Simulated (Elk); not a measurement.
**Core levels of YAl$_{3}$**

```xyz
4
Lattice="4.2400 0.0000 0.0000 0.0000 4.2400 0.0000 0.0000 0.0000 4.2400" Properties=species:S:1:pos:R:3 pbc="T T T"
Y     0.0000    0.0000    0.0000
Al    0.0000    2.1200    2.1200
Al    2.1200    2.1200    0.0000
Al    2.1200    0.0000    2.1200
```

Atoms are numbered in the order listed.

The cell is the one relaxed in the Materials Project (mp-11231), not relaxed further here; entries there can be hypothetical.

Level of theory: DFT, PBE, all-electron APW+lo, Dirac cores, scalar-relativistic bands (Elk 11.2.3 with local patches).

Numerical set-up: a Γ-centred 8×8×8 k mesh, Fermi–Dirac smearing of 0.0816 eV, R·Kmax = 8 on the mean sphere radius, lmax = 10, no spin polarisation; Elk's stock basis has no local orbital for empty d or f shells, so empty levels can lie too high; no run of a second program bears this one out, and levels, gaps and moments can depend on Elk's basis and start.

Levels are Kohn–Sham eigenvalues in eV below the Fermi level. Cores are solved by the Dirac equation on point nuclei, without Breit or QED terms; the bands are scalar-relativistic. These are initial-state values: measured binding energies are usually larger (except deep s levels of the heaviest atoms), while splittings and shifts carry over better.

Y1 (sphere radius 2.60 bohr, 37.05 e inside): 1s 16854.1, 2s 2303.7, 2p1/2 2102.3, 2p3/2 2025.5, 3s 362.36, 3p1/2 288.28, 3p3/2 276.28, 3d3/2 145.97, 3d5/2 143.82
Al2 (sphere radius 2.20 bohr, 11.19 e inside): 1s 1506.05, 2s 103.28

**Question.** What are the spin–orbit splittings of the core shells of Y1?

**Answer.** 2p 76.8 eV, 3p 12.0 eV, 3d 2.2 eV.

Time and hardware: the Elk run behind this (4 atoms in its input) took 3.1 min of wall time on one thread (processor not recorded). Launch command: `OMP_NUM_THREADS=1 elk`.
